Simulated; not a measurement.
# MnPt₃: reading a single point

```
Mn Pt
1.0
     3.94026    0.00000    0.00000
     0.00000    3.94026    0.00000
     0.00000    0.00000    3.94026
Mn Pt
1 3
Cartesian
  0.0000 0.0000 0.0000
  0.0000 1.9701 1.9701
  1.9701 0.0000 1.9701
  1.9701 1.9701 0.0000
```

The numbers come from plane-wave PAW DFT: PBE, no spin polarisation, 420 eV, 9×9×9 Γ-centred k points, fermi-dirac occupations (width 0.1 eV). Nothing was relaxed.

**Contacts.** Mn–Pt at 2.79 Å: least valence density 0.28 e/Å³ and ELF 0.25 there. Pt–Pt at 2.79 Å: least valence density 0.37 e/Å³ and ELF 0.30 there. Both are smooth PAW fields, read partly inside the augmentation spheres.
**At the Fermi level.** It is a metal, with about 9.3 states/eV a cell as the mean within 0.25 eV of the Fermi level, mostly Mn d (60 %) and Pt d (37 %).
**Charges.** Bader charges in e: Mn +0.83, Pt -0.28. In the mean Mn gives up most and Pt takes most.
**Stress.** The pressure is -11.4 GPa (compression positive), so with the atoms held at these fractions the cell would first shrink.

Origin: a database entry at a rescaled volume. Caveats: no spin polarisation, so a magnetic state may lie lower; atoms or cell far from equilibrium.

Cost: the run behind this (4 atoms in its input) took 18 s on one thread (processor not recorded). The program was a development build.
